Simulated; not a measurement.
# Cs2HfI6: a trial structure relaxed, part 3 of 3

Aim: relax Cs2HfI6 from this start, structure reported for this formula (Fm-3m, No. 225), and see where it ends.

DFT PBE, scalar-relativistic, plane waves, PAW. Earlier steps stand in the parts before.

**4. A further run, with the input changed**

Contents of input.yaml:

```yaml
crystal:
  lattice:
    - [0.0, 6.0013134258, 6.0013134258]
    - [6.0013134258, 0.0, 6.0013134258]
    - [6.0013134258, 6.0013134258, 0.0]
  atoms:
    - { symbol: Cs, position: [0.25, 0.25, 0.25], spin: 1.0 }
    - { symbol: Cs, position: [0.75, 0.75, 0.75], spin: 2.0 }
    - { symbol: Hf, position: [0.0, 0.0, 0.0], spin: 2.0 }
    - { symbol: I, position: [0.7612056837, 0.2387943163, 0.2387943163], spin: 2.0 }
    - { symbol: I, position: [0.2387943163, 0.7612056837, 0.2387943163], spin: 2.0 }
    - { symbol: I, position: [0.2387943163, 0.7612056837, 0.7612056837], spin: 1.0 }
    - { symbol: I, position: [0.7612056837, 0.2387943163, 0.7612056837], spin: 2.0 }
    - { symbol: I, position: [0.2387943163, 0.2387943163, 0.7612056837], spin: 3.0 }
    - { symbol: I, position: [0.7612056837, 0.7612056837, 0.2387943163], spin: 3.0 }
basis:
  ecutwfc: 420
kpoints:
  mp_grid: { grid: [4, 4, 4] }
hamiltonian:
  xc: pbe
scf:
  occupations: { method: methfessel_paxton, width: 0.05 }
output:
  forces: true
  eigenvalues: true
  stress: true
magnetization:
  spin_polarized: true
```

Launch:

```
> dft run input.yaml --threads 1 --pin off --max-ram 2560MiB --backend cpu --events-out ev --progress --plain --runs-dir out
```

Log:

```text
Warning: where an SCF of this run starts from atoms to list the orders of its open shells, Cs (site 1, from 0) starts with 1.00 μB on its 6s shell, in the place of the 2.00 μB that the deck gives it: its open shells can hold no more by Hund's first rule. To start from spheres of the given moment, type scf.initial_density.shell_occupations: []
Warning: where an SCF of this run starts from atoms to list the orders of its open shells, I (sites 3, 4, 6, from 0) starts with 1.00 μB on its 5p shell, in the place of the 2.00 μB that the deck gives it: its open shells can hold no more by Hund's first rule. To start from spheres of the given moment, type scf.initial_density.shell_occupations: []
Warning: where an SCF of this run starts from atoms to list the orders of its open shells, I (sites 7, 8, from 0) starts with 1.00 μB on its 5p shell, in the place of the 3.00 μB that the deck gives it: its open shells can hold no more by Hund's first rule. To start from spheres of the given moment, type scf.initial_density.shell_occupations: []
Warning: RAYON_NUM_THREADS=1 ignored (pool sized by the plan → 1); use --threads N
Engine: dft, aarch64-unknown-linux-gnu
Pseudopotentials: kind: paw
Pseudopotential: Cs, paw, valence charge 9, recommended cutoff 420 eV (normal), Cs.paw
Pseudopotential: Hf, paw, valence charge 26, recommended cutoff 420 eV (normal), Hf.paw
Pseudopotential: I, paw, valence charge 17, recommended cutoff 420 eV (normal), I.paw
Functional definition: PBE
  parameter kappa = 0.804
  parameter beta = 0.06672455060314922
  exchange = pbe_x(kappa = kappa, mu = beta*pi^2/3)
  correlation = pbe_c(beta = beta)
Crystal: 9 atoms, lattice volume = 432.284 Å³
Basis set: ecut = 420 eV, 8393 PW (Γ), exchange–correlation on 120×120×120 points (8 copies of the dense FFT grid, shifted against one another)
Bands: 99, of which v1, the nominal top of the filled ones, is band 73 counted from 1 (72 counted from 0)
Symmetry: 2 space group operations
Space group: C2 (ITA 5), of the structure as read, at distance tolerance 7.6e-5 Å
Magnetic group: BNS 5.13 (UNI 20), of the structure as read, at distance tolerance 7.6e-5 Å
k-points: 24 of 64 (time reversal used)
Non-local potential: Cs, projectors of the file, l = 0: 3, l = 1: 2, l = 2: 2, l = 3: 2
Non-local potential: Hf, projectors of the file, l = 0: 3, l = 1: 2, l = 2: 2, l = 3: 3
Non-local potential: I, projectors of the file, l = 0: 2, l = 1: 2, l = 2: 2, l = 3: 2
PAW form: soft (Blöchl's): semilocal exchange-correlation on the pseudo side does not see the compensation charge
PAW one-centre angular grid: Cs, 194 points (default); XC on 64 Gauss nodes
PAW one-centre angular grid: Hf, 590 points (default); XC on 64 Gauss nodes
PAW one-centre angular grid: I, 590 points (default); XC on 64 Gauss nodes
Initial density: superposition of atomic densities (chi_scale 0.1, normalization cell, long waves kept (reshape's long-wave potential 0.02 eV rms))
Starting moments: Σ|m| = 18 μB on 9 of 9 sites
Initial wavefunctions: pseudopotential atomic-orbital guess
Functional: x = pbe(κ = 0.804, μ = 0.2195149727645171), c = pbe(β = 0.06672455060314922)
SCF iter   1: F=—  HF=-72162.501167 eV  |F-HF|=—  |Δ(HF+E_count)|=         —  Δρ=3.79e-2 (↑3.49e-2 ↓3.79e-2)  dr2=6.78e1  dr2_m=9.62e-1  M=0.797 μB ∫|m|=0.989 μB  β_m=0.30  ethr=3.10e-3  ⟨swp⟩=11.0  Hψ=24016  notcnv=0  defer=9
Mixer restart at iter 1: flushing history
preconditioner: auto → Kerker (q_TF=auto, 2.277 Å⁻¹)  [metal: Δε(μ)=0.025 eV  Ē_g=10.197 eV  σ=0.050 eV  W_gap=0.27  n_scr=64 (ndim 8)  ℏωp=13.8 eV  f_vac=0.081  D(μ)=11.30/eV (n_scr^D=64)]
spin=Collinear: Kerker preconditioning applied to the charge; magnetization (m = ρ↑ − ρ↓) channel mixes plain (no charge-response kernel on spin).
SCF iter   2: F=—  HF=-72157.630881 eV  |F-HF|=—  |Δ(HF+E_count)|=    4.87e0  Δρ=2.60e-2 (↑2.26e-2 ↓2.60e-2)  dr2=3.04e1  dr2_m=6.50e-1  M=0.004 μB ∫|m|=0.485 μB  β_m=0.54  ethr=3.10e-3  ⟨swp⟩=4.1  Hψ=10134  notcnv=0  defer=695
preconditioner: auto → Resta (q_TF=auto, 2.277 Å⁻¹)  ε∞=2.8  [insulator: Δε(μ)=0.133 eV  Ē_g=10.254 eV  σ=0.050 eV  W_gap=0.94  n_scr=64 (ndim 8)  ℏωp=13.8 eV  f_vac=0.076  D(μ)=0.25/eV (n_scr^D=0)  ε∞_Penn≈2.8]
spin=Collinear: Resta preconditioning applied to the charge; magnetization (m = ρ↑ − ρ↓) channel mixes plain (no charge-response kernel on spin).
SCF iter   3: F=—  HF=-72150.528530 eV  |F-HF|=—  |Δ(HF+E_count)|=    7.10e0  Δρ=4.37e-3 (↑4.37e-3 ↓4.09e-3)  dr2=5.81e-1  dr2_m=7.16e-3  M=0.000 μB ∫|m|=0.130 μB  β_m=0.50  ethr=3.10e-3  ⟨swp⟩=5.0  Hψ=11734  notcnv=0  defer=686
```

Wall time 2.3 min (1 thread of Arm Neoverse V1, shared host).

**5. Reading the log**

The run was stopped at its time limit. What it printed up to there is unfinished.

The size of the job: 9 atoms, 99 bands, 3 SCF cycles over all loops.

The cure: allow more time or more cores.

**6. Second relaxation**

Contents of input.yaml:

```yaml
crystal:
  lattice:
    - [0.0, 6.0013134258, 6.0013134258]
    - [6.0013134258, 0.0, 6.0013134258]
    - [6.0013134258, 6.0013134258, 0.0]
  atoms:
    - { symbol: Cs, position: [0.25, 0.25, 0.25] }
    - { symbol: Cs, position: [0.75, 0.75, 0.75] }
    - { symbol: Hf, position: [0.0, 0.0, 0.0] }
    - { symbol: I, position: [0.7612056837, 0.2387943163, 0.2387943163] }
    - { symbol: I, position: [0.2387943163, 0.7612056837, 0.2387943163] }
    - { symbol: I, position: [0.2387943163, 0.7612056837, 0.7612056837] }
    - { symbol: I, position: [0.7612056837, 0.2387943163, 0.7612056837] }
    - { symbol: I, position: [0.2387943163, 0.2387943163, 0.7612056837] }
    - { symbol: I, position: [0.7612056837, 0.7612056837, 0.2387943163] }
basis:
  ecutwfc: 420
kpoints:
  mp_grid: { grid: [4, 4, 4] }
hamiltonian:
  xc: pbe
scf:
  occupations: { method: gaussian, width: 0.02 }
output:
  forces: true
  stress: true
  eigenvalues: true
relax:
  adjacent_minimum: "off"
  f_tol: 0.01
  max_steps: 80
  cell: { stress_tol: 0.05 }
```

Launch:

```
> dft run input.yaml --threads 1 --pin off --max-ram 2560MiB --backend cpu --events-out ev --progress --plain --runs-dir out
```

Log, shortened:

```text
Warning: RAYON_NUM_THREADS=1 ignored (pool sized by the plan → 1); use --threads N
[...]
[... 5 set-up lines as earlier in the session ...]
[...]
Crystal: 9 atoms, lattice volume = 432.284 Å³
[...]
    - { symbol: Hf, position: [0.0, 0.0, 0.0] }
    - { symbol: I, position: [0.7612056837, 0.23879431630000003, 0.23879431630000003] }
    - { symbol: I, position: [0.23879431630000003, 0.7612056837, 0.23879431630000003] }
    - { symbol: I, position: [0.23879431629999992, 0.7612056837000001, 0.7612056837000001] }
    - { symbol: I, position: [0.7612056837000001, 0.23879431629999992, 0.7612056837000001] }
    - { symbol: I, position: [0.2387943163, 0.2387943163, 0.7612056837] }
    - { symbol: I, position: [0.7612056837000001, 0.7612056837000001, 0.23879431629999992] }
```

Run time: 54 s. Hardware: 1 thread of Arm Neoverse V1, shared host; peak memory 0.8 GiB.

Step by step:

```
step  energy from step 1 (eV/cell)  largest force component (eV/Å)  pressure (GPa)  volume (Å³)
   1                        0.0000                          0.0052           -0.01       432.28
   2                        0.0000                          0.0052           -0.01       432.28
```

Step 1 is the start. Step 2 repeats the geometry before it on a plane-wave basis chosen anew for that cell, so its energy need not be comparable with the rows above.

Lengths and angles in the start's conventional setting:

|  | before | after | change |
| --- | --- | --- | --- |
| a (Å) | 12.003 | 12.003 | 0.0 % |
| b (Å) | 12.003 | 12.003 | 0.0 % |
| c (Å) | 12.003 | 12.003 | 0.0 % |
| volume (Å³/atom) | 48.03 | 48.03 | 0.0 % |
| shortest distance (Å) | 2.866 | 2.866 | 0.0 % |
| space group (0.01 Å) | Fm-3m | Fm-3m | same |

The run keeps the 48 symmetry operations of the start, so it could not have lowered the symmetry.

**7. Changed: dispersion d3bjatm, occupations.method methfessel_paxton, occupations.width 0.01**

Changes to input.yaml since step 6:

```diff
@@ -21,12 +21,8 @@
   xc: pbe
+  dispersion: d3bjatm
 scf:
-  occupations: { method: gaussian, width: 0.02 }
+  occupations: { method: methfessel_paxton, width: 0.01 }
 output:
   forces: true
+  eigenvalues: true
   stress: true
-  eigenvalues: true
-relax:
-  adjacent_minimum: "off"
-  f_tol: 0.01
-  max_steps: 80
-  cell: { stress_tol: 0.05 }
```

Launch:

```
> dft run input.yaml --threads 1 --pin off --max-ram 2560MiB --backend cpu --events-out ev --progress --plain --runs-dir out
```

Log:

```text
Warning: RAYON_NUM_THREADS=1 ignored (pool sized by the plan → 1); use --threads N
[... 10 set-up lines as earlier in the session ...]
Crystal: 9 atoms, lattice volume = 432.284 Å³
Basis set: ecut = 420 eV, 8393 PW (Γ), exchange–correlation on 120×120×120 points (8 copies of the dense FFT grid, shifted against one another)
Bands: 88, of which v1, the nominal top of the filled ones, is band 73 counted from 1 (72 counted from 0)
[... 1 set-up line as earlier in the session ...]
Space group: Fm-3m (ITA 225), of the structure as read, at distance tolerance 7.6e-5 Å
k-points: 8 of 64
[... 10 set-up lines as earlier in the session ...]
SCF iter   1: F=—  HF=-72153.944474 eV  |F-HF|=—  |Δ(HF+E_count)|=         —  Δρ=6.68e-4  dr2=2.76e-3  ethr=1.77e-3  ⟨swp⟩=7.6  Hψ=2879  notcnv=0  defer=17
preconditioner: auto → Resta (q_TF=auto, 2.277 Å⁻¹)  ε∞=2.9  [insulator: Δε(μ)=2.187 eV  Ē_g=11.010 eV  σ=0.010 eV  W_gap=1.00  n_scr=64 (ndim 8)  ℏωp=15.4 eV  f_vac=0.146  D(μ)=0.00/eV (n_scr^D=0)  ε∞_Penn≈2.9]
SCF iter   2: F=—  HF=-72153.944924 eV  |F-HF|=—  |Δ(HF+E_count)|=   4.49e-4  S|Δr|=    0.00e0  Δρ=3.59e-4  dr2=1.03e-3  ethr=1.89e-6  ⟨swp⟩=3.8  Hψ=1973  notcnv=0  defer=79
SCF iter   3: F=—  HF=-72153.945526 eV  |F-HF|=—  |Δ(HF+E_count)|=   6.03e-4  S|Δr|=    0.00e0  Δρ=2.29e-4  dr2=1.25e-3  ethr=7.03e-7  ⟨swp⟩=3.1  Hψ=1138  notcnv=0  defer=55
automatic band count: iteration 3 solves 85 bands in place of 88: the levels show a gap, and the empty bands left out lie too high to hold charge; the band table lists the bands solved (type scf.n_extra_bands for more)
SCF iter   4: F=—  HF=-72153.945342 eV  |F-HF|=—  |Δ(HF+E_count)|=   1.85e-4  S|Δr|=    0.00e0  Δρ=7.86e-5  dr2=7.98e-5  ethr=7.03e-7  ⟨swp⟩=2.6  Hψ=805  notcnv=0  defer=55
SCF iter   5: F=—  HF=-72153.945586 eV  |F-HF|=—  |Δ(HF+E_count)|=   2.44e-4  S|Δr|=    0.00e0  Δρ=2.81e-5  dr2=4.69e-6  ethr=5.46e-8  ⟨swp⟩=2.0  Hψ=1221  notcnv=0  defer=55
SCF iter   6: F=—  HF=-72153.945586 eV  |F-HF|=—  |Δ(HF+E_count)|=   7.62e-8  S|Δr|=    0.00e0  Δρ=1.49e-5  dr2=3.27e-6  ethr=3.21e-9  ⟨swp⟩=2.9  Hψ=1355  notcnv=0  defer=55
SCF iter   7: F=-72153.945586 eV  HF=-72153.945586 eV  |F-HF|=5.35e-8  |Δ(HF+E_count)|=   1.35e-7  S|Δr|=    0.00e0  Δρ=4.50e-6  dr2=9.81e-8  ethr=6.85e-11  ⟨swp⟩=13.0  Hψ=4022  notcnv=0
SCF 1 converged in 7 iterations: F = -72153.945586 eV  dr2 = 9.81e-8
SCF converged after 7 iterations
Stability not checked: this state was not tested for a lower state beside it, because cold or Methfessel-Paxton smearing, or corrected tetrahedra, fill the levels in a way that the test cannot read (fill_not_monotonic; see scf.lower_state_search)
Free energy (F): -72153.945586 eV
Harris-Foulkes:  -72153.945586 eV  (|F-HF|=5.35e-8)
Internal energy: -72153.945586 eV  (E = F + TS)
E sigma→0 (E₀):  -72153.945586 eV
Fermi energy:    5.127994 eV
Step filling:    the computed levels leave a gap of 2.2196 eV = 222.0 smearing widths at the electron count; against every level under it full and every level over it empty, smearing changes F+E_penalty+E_count by +0.00e0 meV and its σ→0 estimate by +0.00e0 meV
--- Per-component energies (eV) ---
  E_band       = -2866.914897
  E_kinetic    = 1832.373019
  E_local      = -24690.683996  (includes V_loc(G=0)·N_el)
  E_nonlocal   = -1727.369266
  E_hartree    = 12061.179246
  E_xc         = -1414.141628
  E_vxc        = -1286.598595  (∫ρ·V_xc dr)
  E_paw        = -45958.634590  (= ΣΔE_a)
  E_vpaw       = -1116.998403  (= ΣTr[D̂ρ^β])
  E_aug_tail   = -0.000029  (compensation charges beyond the density's cutoff)
  E_ewald      = -12254.500478
  E_disp       = -2.167864  (pairwise vdW)
  E_smearing   = -0.000000  (= −TS)
  E_closure    = -0.000000  (closes the sum)
  Σ components = -72153.945586   (vs F -72153.945586, Δ=0.00e0)
--- Forces (eV/Å), atoms counted from 1 ---
  atom   1  Cs    -0.00000000     0.00000000     0.00000000
  atom   2  Cs     0.00000000     0.00000000    -0.00000000
  atom   3  Hf     0.00000000    -0.00000000     0.00000000
  atom   4  I     -0.00172591    -0.00000000     0.00000000
  atom   5  I      0.00000000    -0.00172591     0.00000000
  atom   6  I      0.00172591     0.00000000    -0.00000000
  atom   7  I     -0.00000000     0.00172591    -0.00000000
  atom   8  I     -0.00000000     0.00000000    -0.00172591
  atom   9  I      0.00000000     0.00000000     0.00172591
  max |Σ_I F_I| component: 3.47e-18 eV/Å
--- Stress (GPa, compression-positive) ---
       -0.783974       0.000000      -0.000000
        0.000000      -0.783974       0.000000
        0.000000      -0.000000      -0.783974
  P = ⅓ Tr σ = -0.7840 GPa (-7.840 kbar)
--- Band table (eV; the first three rows and the last of 8) ---
  k-point 0: bands = ["-58.4587", "-39.5659", "-39.5659", "-39.5659", "-39.5655", "-39.5653", "-39.5653", "-39.5399", "-39.5399", "-39.5399", "-39.5394", "-39.5394", "-39.5394", "-39.5392", "-39.5392", "-39.5392", "-39.5387", "-39.5387", "-39.5387", "-39.4833", "-39.4831", "-39.4831", "-39.4831", "-39.4830", "-39.4830", "-39.4826", "-39.4826", "-39.4824", "-39.4824", "-39.4824", "-39.4821", "-27.0365", "-27.0365", "-27.0365", "-16.5576", "-16.5555", "-8.4354", "-8.4177", "-8.4177", "-8.4177", "-8.4173", "-8.4173", "-8.4173", "-7.6503", "-7.1021", "-7.1021", "-7.1021", "-7.0367", "-7.0367", "-3.4072", "-3.4072", "-3.4072", "-3.3723", "-3.3723", "-3.3723", "0.2879", "1.8465", "1.8465", "1.8465", "1.8638", "1.8638", "1.8638", "2.1877", "2.1877", "3.2705", "3.2705", "3.2705", "3.7804", "3.7804", "3.7804", "4.0182", "4.0182", "4.0182", "6.2814", "6.2814", "6.2814", "8.0137", "8.2914", "8.6545", "8.6545", "8.7051", "8.9759", "8.9759", "9.2698", "9.2698"]
  k-point 1: bands = ["-58.4587", "-39.5659", "-39.5659", "-39.5659", "-39.5654", "-39.5653", "-39.5653", "-39.5399", "-39.5399", "-39.5399", "-39.5395", "-39.5394", "-39.5394", "-39.5392", "-39.5392", "-39.5392", "-39.5388", "-39.5388", "-39.5388", "-39.4833", "-39.4831", "-39.4831", "-39.4831", "-39.4830", "-39.4830", "-39.4826", "-39.4826", "-39.4824", "-39.4824", "-39.4824", "-39.4821", "-27.0365", "-27.0365", "-27.0365", "-16.5572", "-16.5557", "-8.4354", "-8.4180", "-8.4175", "-8.4175", "-8.4173", "-8.4173", "-8.4173", "-7.6167", "-7.1545", "-7.0958", "-7.0958", "-7.0462", "-7.0462", "-3.3956", "-3.3956", "-3.3780", "-3.3706", "-3.3706", "-3.3565", "0.4381", "1.7291", "1.8596", "1.8596", "1.8651", "1.9526", "1.9526", "2.2328", "2.2328", "3.0906", "3.0906", "3.3092", "3.3504", "3.7335", "3.7335", "3.8361", "3.8361", "3.9100", "6.3381", "6.4010", "6.4010", "8.4703", "8.6781", "8.6781", "8.8122", "9.0333", "9.0689", "9.0689", "9.5392", "9.7591"]
  k-point 2: bands = ["-58.4587", "-39.5659", "-39.5659", "-39.5659", "-39.5654", "-39.5653", "-39.5653", "-39.5398", "-39.5398", "-39.5398", "-39.5395", "-39.5394", "-39.5394", "-39.5392", "-39.5392", "-39.5391", "-39.5388", "-39.5388", "-39.5388", "-39.4832", "-39.4831", "-39.4831", "-39.4831", "-39.4830", "-39.4830", "-39.4826", "-39.4826", "-39.4824", "-39.4824", "-39.4824", "-39.4821", "-27.0365", "-27.0365", "-27.0365", "-16.5565", "-16.5565", "-8.4354", "-8.4183", "-8.4174", "-8.4174", "-8.4173", "-8.4173", "-8.4173", "-7.5741", "-7.2154", "-7.0854", "-7.0854", "-7.0599", "-7.0599", "-3.3785", "-3.3785", "-3.3745", "-3.3745", "-3.3451", "-3.3443", "0.6148", "1.6218", "1.8722", "1.8722", "1.9061", "2.0969", "2.0969", "2.2514", "2.2514", "2.8213", "2.8999", "2.8999", "3.4820", "3.6363", "3.6363", "3.7116", "3.7116", "3.7507", "6.3720", "6.4957", "6.4957", "8.5782", "8.5782", "9.0348", "9.1572", "9.6668", "9.7035", "9.7035", "9.7400", "9.7400"]
  k-point 7: bands = ["-58.4587", "-39.5659", "-39.5659", "-39.5659", "-39.5654", "-39.5654", "-39.5653", "-39.5398", "-39.5398", "-39.5397", "-39.5394", "-39.5394", "-39.5394", "-39.5393", "-39.5392", "-39.5392", "-39.5389", "-39.5388", "-39.5388", "-39.4832", "-39.4831", "-39.4831", "-39.4831", "-39.4831", "-39.4830", "-39.4826", "-39.4826", "-39.4824", "-39.4824", "-39.4824", "-39.4821", "-27.0365", "-27.0365", "-27.0365", "-16.5564", "-16.5564", "-8.4354", "-8.4177", "-8.4177", "-8.4177", "-8.4173", "-8.4173", "-8.4173", "-7.5505", "-7.2040", "-7.1143", "-7.1143", "-7.0655", "-7.0481", "-3.3643", "-3.3643", "-3.3580", "-3.3563", "-3.3527", "-3.3526", "0.7546", "1.5701", "1.8706", "1.8706", "2.0035", "2.1122", "2.1122", "2.2019", "2.2142", "2.9718", "2.9718", "3.1179", "3.2620", "3.2620", "3.2988", "3.4550", "3.7177", "3.7177", "6.4820", "6.4820", "6.7296", "8.0822", "8.6301", "9.6286", "9.9722", "9.9722", "10.0067", "10.0925", "10.1927", "10.1927"]
```

Run time: 21 s. Hardware: 1 thread of Arm Neoverse V1, shared host; peak memory 0.79 GiB.

```
    run     ending                                                   energy change  pressure (GPa)  gap (eV)  force (eV/Å)  cycles  time
 step 6  converged                                                               0             0.0      2.22          0.01       -  54 s
variant  converged  -240.9 meV/atom (σ→0) (dispersion and other settings together)            -0.8      2.22          0.00       7  21 s
```

Changing the dispersion term and smearing moves the energy by -240.9 meV/atom (σ→0 values), and the pressure goes from 0.0 to -0.8 GPa.

**8. Results**

This closing draws on all 3 parts. Changes of volume or cell count from the first structure of part 1.

Formation energies count from the elements, computed with the same settings in runs not shown here.

```
                          quantity                                                                         value
               cell (conventional)  a = 12.003 Å, b = 12.003 Å, c = 12.003 Å, α = 90.00°, β = 90.00°, γ = 90.00°
                       space group                                                               Fm-3m (No. 225)
                            volume                                                                 48.03 Å³/atom
                   gap on the mesh                                                                       2.22 eV
formation energy from the elements                                                                -1.271 eV/atom
```

What this shows: The space group stayed Fm-3m, and from the first guess the volume went from 43.46 to 48.03 Å³/atom. With -1.27 eV/atom it lies under the elements, which doesn't yet make it stable against other compounds of them. Spin-orbit coupling is left out, which matters for the bands of Hf, I.

The gaps are Kohn-Sham values of a semilocal functional, not quasiparticle or optical gaps. Such gaps usually fall short of the measured ones; spin-orbit coupling, left out here, narrows gaps with I, so the two errors partly cancel.
